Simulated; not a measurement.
## Tl across functionals

```yaml
crystal:
  lattice:
    - [-1.94100, 1.94100, 1.94100]
    - [1.94100, -1.94100, 1.94100]
    - [1.94100, 1.94100, -1.94100]
  atoms:
    - { symbol: Tl, position: [0.00000, 0.00000, 0.00000] }
```

The cell is COD entry 9008555, as deposited and not checked against the literature; nothing was relaxed.

Spin–orbit coupling is left out, though it moves levels of the heavy atoms by tenths of an eV or more.

One fixed cell is solved with several functionals by LAPW (all electrons), scalar-relativistically. A positive pressure means that the functional wants a larger cell.

Numerical set-up: a Γ-centred 13×13×13 k mesh, Fermi–Dirac smearing of 0.05 eV, basis error target 0.25 meV/atom, no spin polarisation.

(1) Order the settings by the pressure that they give at this fixed cell, lowest first.
A. PBE
B. r²SCAN
C. LDA
D. PBEsol

## Answers

(1) C (-2.47 GPa), D (-0.77 GPa), B (0.98 GPa), A (2.29 GPa).

Cost: 4 timed runs behind this took 12 to 16 s of wall time each, on one thread (processor not recorded). Launch command of the longest: `dft run input.yaml --threads 1 --pin off --max-ram 2048MiB --backend cpu --events-out ev --progress --plain --runs-dir out`. The program was a development build.
